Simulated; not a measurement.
The system is ZnCu2SnS4.

```
Sn Zn Cu S
1.0
    -2.69849    2.69849    5.39559
     2.69849   -2.69849    5.39559
     2.69849    2.69849   -5.39559
Sn Zn Cu S
1 1 2 4
Direct
  0.50000 0.50000 0.00000
  0.00000 0.00000 0.00000
  0.75000 0.25000 0.50000
  0.25000 0.75000 0.50000
  0.10878 0.10878 0.48407
  0.62470 0.62470 0.51593
  0.37530 0.89122 0.00000
  0.89122 0.37530 0.00000
```

The cell is a database's computed one.

| Item | Value |
| --- | --- |
| Program | unnamed code |
| Task | relaxation of cell and atoms |
| Functional | PBEsol |
| Dispersion | D3(BJ)-ATM |
| Potentials or basis | built-in PAW |
| Cutoff | 420 eV (not typed: the program's choice for these potentials) |
| k mesh | 7 × 7 × 7 |
| Occupations | fermi-dirac, width 0.05 eV |
| Spin | no spin polarisation |

At the start: volume 19.64 Å³/atom.

Question: Where does the relaxation end?

Answer: It ends after 5 steps and the volume is 18.92 Å³/atom (-3.7 %); space group I-42m (No. 121, to 0.05 Å).

Step by step:
| step | energy change (eV) | largest force (eV/Å) | volume (Å³) |
| --- | --- | --- | --- |
| 1 | 0.0000 | 0.2017 | 157.16 |
| 2 | -0.0513 | 0.1430 | 153.73 |
| 3 | -0.0654 | 0.0072 | 151.12 |
| 4 | -0.0655 | 0.0012 | 151.33 |
| 5 | -0.0635 | 0.0016 | 151.33 |

Final structure:
```yaml
crystal:
  lattice:
    - [-2.66326, 2.66326, 5.33393]
    - [2.66326, -2.66326, 5.33393]
    - [2.66326, 2.66326, -5.33393]
  atoms:
    - { symbol: Sn, position: [0.50000, 0.50000, 0.00000] }
    - { symbol: Zn, position: [0.00000, 0.00000, 0.00000] }
    - { symbol: Cu, position: [0.75000, 0.25000, 0.50000] }
    - { symbol: Cu, position: [0.25000, 0.75000, 0.50000] }
    - { symbol: S, position: [0.10521, 0.10521, 0.48037] }
    - { symbol: S, position: [0.62484, 0.62484, 0.51963] }
    - { symbol: S, position: [0.37516, 0.89479, 0.00000] }
    - { symbol: S, position: [0.89479, 0.37516, 0.00000] }
```

Caveat: the plane-wave basis is chosen anew once the cell has moved, so the energies of steps on either side of that aren't comparable; the run has no spin polarisation; pairwise dispersion overbinds metals, which lowers pressure and volume; the PAW data sets come from PBE, with cores solved anew for the run's functional, which leaves a small shift of forces and pressure.

The run behind this (8 atoms in its input) took 58 s of wall time on 4 threads of Arm Neoverse V1, with a peak memory of 0.71 GiB. Launch command: `dft run input.yaml --threads 4 --pin off --max-ram 11264MiB --backend cpu --events-out ev --progress --plain --runs-dir out`. The host was shared, so the time is rough. The program was a development build.
